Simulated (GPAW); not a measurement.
The system is In.

```
In
1.0
    -1.88253    1.88253    1.88253
     1.88253   -1.88253    1.88253
     1.88253    1.88253   -1.88253
In
1
Cartesian
  0.0000 0.0000 0.0000
```

This isn't the form of In at room conditions, which is tetragonal.

| Item | Value |
| --- | --- |
| Program | GPAW 26.7.0 |
| Task | relaxation of cell and atoms |
| Functional | PBE |
| Potentials or basis | GPAW PAW data sets (gpaw-data 1.2.1) |
| Cutoff | 600 eV |
| Basis | pw |
| k mesh | 10 × 10 × 10 |
| Occupations | fermi-dirac, width 0.05 eV |
| Spin | no spin polarisation |

At the start: pressure 1.2 GPa; volume 26.69 Å³/atom.

How do energy, volume and symmetry change on relaxing?

Over 3 steps the energy falls by 3.5 meV/atom and the volume is 27.53 Å³/atom (+3.2 %); space group Im-3m (No. 229, to 0.05 Å).

The path:
| step | energy change (eV) | largest force (eV/Å) | pressure (GPa) | volume (Å³) |
| --- | --- | --- | --- | --- |
| 1 | 0.0000 | 0.0000 | 1.18 | 26.69 |
| 2 | -0.0015 | 0.0000 | 0.85 | 26.91 |
| 3 | -0.0035 | 0.0000 | 0.03 | 27.53 |

Final structure:
```cif
data_structure
_symmetry_space_group_name_H-M 'P 1'
_symmetry_Int_Tables_number 1
_cell_length_a 3.2946
_cell_length_b 3.2946
_cell_length_c 3.2946
_cell_angle_alpha 109.471
_cell_angle_beta 109.471
_cell_angle_gamma 109.471
_cell_volume 27.53
loop_
_atom_site_label
_atom_site_type_symbol
_atom_site_fract_x
_atom_site_fract_y
_atom_site_fract_z
_atom_site_occupancy
In1 In 0.00000 0.00000 0.00000 1
```

Caveat: the real-space grid changes only in steps as the cell moves.

Time and hardware: the PBE cell relaxation behind this took 41 s on one thread of Arm Neoverse N1. The host was shared, so the time is rough.
